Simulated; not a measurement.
The system is Ag2S.

```
Ag S
1.0
     0.00000    3.12399    3.12399
     3.12399    0.00000    3.12399
     3.12399    3.12399    0.00000
Ag S
2 1
Direct
  0.25000 0.25000 0.25000
  0.75000 0.75000 0.75000
  0.00000 0.00000 0.00000
```

The cell is a database's computed one.

```yaml
Program: an electronic-structure code
Task: relaxation of cell and atoms
Functional: RPBE
Dispersion: D3(BJ)
Potentials_or_basis: built-in PAW
Cutoff: "420 eV (not typed: the program's choice for these potentials)"
k_mesh: 7 × 7 × 7
Occupations: fermi-dirac, width 0.05 eV
Spin: no spin polarisation
```

At the start: volume 20.33 Å³/atom.

Question: Where does the relaxation end?

Answer: It ends after 6 steps and the volume is 16.45 Å³/atom (-19.1 %); space group Fm-3m (No. 225, to 0.05 Å).

Step by step:
| step | energy change (eV) | largest force (eV/Å) | volume (Å³) |
| --- | --- | --- | --- |
| 1 | 0.0000 | 0.0000 | 60.98 |
| 2 | -0.6662 | 0.0000 | 52.49 |
| 3 | -0.7126 | 0.0000 | 47.54 |
| 4 | -0.7402 | 0.0000 | 49.57 |
| 5 | -0.7407 | 0.0000 | 49.34 |
| 6 | -0.7361 | 0.0000 | 49.34 |

Final structure:
```
CELL_PARAMETERS angstrom
0.00000 2.91110 2.91110
2.91110 0.00000 2.91110
2.91110 2.91110 0.00000
ATOMIC_POSITIONS crystal
Ag 0.25000 0.25000 0.25000
Ag 0.75000 0.75000 0.75000
S 0.00000 0.00000 0.00000
```

Caveat: the volume moved by over 15 %; the plane-wave basis is chosen anew once the cell has moved, so the energies of steps on either side of that aren't comparable; pairwise dispersion overbinds metals, which lowers pressure and volume; the PAW data sets come from PBE, with cores solved anew for the run's functional, which leaves a small shift of forces and pressure.

The RPBE+D3(BJ) cell relaxation behind this (3 atoms in its input) needed 2.9 s of wall time on 2 threads of AMD EPYC 9R14 (Zen 4), with a peak memory of 0.41 GiB. The command was `dft run input.yaml --threads 2 --pin off --max-ram 5632MiB --backend cpu --events-out ev --progress --plain --runs-dir out`. The host was shared, and the program was a development build.
